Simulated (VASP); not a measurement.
YbAl3:

```
Yb Al
1.0
     4.29210    0.00000    0.00000
     0.00000    4.29210    0.00000
     0.00000    0.00000    4.29210
Yb Al
1 3
Cartesian
  0.0000 0.0000 0.0000
  2.1460 0.0000 2.1460
  2.1460 2.1460 0.0000
  0.0000 2.1460 2.1460
```

The cell comes from a database or a generator and needn't be the stable form of this composition.

- Program: VASP 6.6.1
- Task: single point
- Functional: PBEsol
- Potentials or basis: VASP PAW PBE potentials, release 64 (Yb, Al)
- Cutoff: 520 eV
- k mesh: 6 × 6 × 6
- Occupations: fermi-dirac, width 0.05 eV
- Spin: collinear spin, ferromagnetic start
- Starting moments: [1.0, 0.0, 0.0, 0.0] μB

On this cell: pressure -5.0 GPa; largest force zero by symmetry; net moment 0.00 μB per cell; band gap on the k mesh none (metal or under the smearing width).

The same run follows on a disturbed copy (atoms moved at random, drawn with an rms of 0.05 Å):

```
Yb Al
1.0
     4.29210    0.00000    0.00000
     0.00000    4.29210    0.00000
     0.00000    0.00000    4.29210
Yb Al
1 3
Direct
  0.01135 0.99884 0.99353
  0.49684 0.00012 0.50020
  0.49980 0.50139 0.00297
  0.00018 0.49417 0.49953
```

Question: What does the disturbed cell give?

Answer: The energy (extrapolated to zero smearing) moves by +4.2 meV/atom; pressure -4.9 GPa; largest force 0.491 eV/Å; net moment 0.00 μB per cell; band gap on the k mesh none (metal or under the smearing width).

Forces in eV/Å, atoms in the order of the input:
```
Yb  -0.435 -0.027  0.226
Al   0.234 -0.020 -0.094
Al   0.176 -0.046 -0.053
Al   0.026  0.094 -0.080
```

Caveats: the PAW data sets were made with another functional, which shifts forces and pressure a little; spin-orbit coupling is left out, which moves the levels of the heavy elements; without U or exact exchange the f levels are misplaced, which can close gaps and shift moments and volumes.

Timing: of two timed runs behind this (PBEsol single point; inputs of 4 atoms), the shorter needed 1.8 min of wall time and the longer 9.1 min, on one MPI rank of Intel Xeon Platinum 8259CL (Skylake/Cascade Lake). Launch command: `mpirun -np 1 vasp_std > vasp.out`. The hosts were shared with other jobs.
